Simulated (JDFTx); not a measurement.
**HgS: equation of state with PBEsol**

The system is HgS.

```
Hg S
1.0
     0.00000    2.79076    2.79076
     2.79076    0.00000    2.79076
     2.79076    2.79076    0.00000
Hg S
1 1
Direct
  0.00000 0.00000 0.00000
  0.50000 0.50000 0.50000
```

Measurements of this composition are mostly on another form, of space group No. 152.

```yaml
Program: JDFTx 1.7.0 (patched build)
Task: equation of state
Functional: PBEsol
Potentials_or_basis: PseudoDojo-SR-PBEsol-0.4.1-standard with smoothed tails
Cutoff: 898 eV
Density_cutoff: 7184 eV
k_mesh: 8 × 8 × 8
Occupations: fermi-dirac, width 0.05 eV
Spin: no spin polarisation
Local_potential_set_to_-Z/r_beyond: 6 bohr
Bands: 19
Density_cutoff_over_wavefunction_cutoff: 8
Max_SCF_steps: 100
SCF_threshold_on_the_energy: 1e-09 Ha
Solver_of_the_electrons: scf
```

- Equilibrium volume: 20.22 Å³/atom (rough: see the caveat)
- Bulk modulus: 83 GPa (rough)

Energy against volume, from the lowest point:
| volume (Å³/atom) | energy (meV/atom) |
| --- | --- |
| 20.431 | 0.00 |
| 20.866 | 4.51 |
| 21.301 | 12.99 |
| 21.736 | 24.95 |
| 22.170 | 39.95 |
| 22.605 | 57.61 |
| 23.040 | 77.57 |

Caveat: the minimum lies near or beyond the end of the volumes run. Spin-orbit coupling is left out, which matters for the levels of Hg.
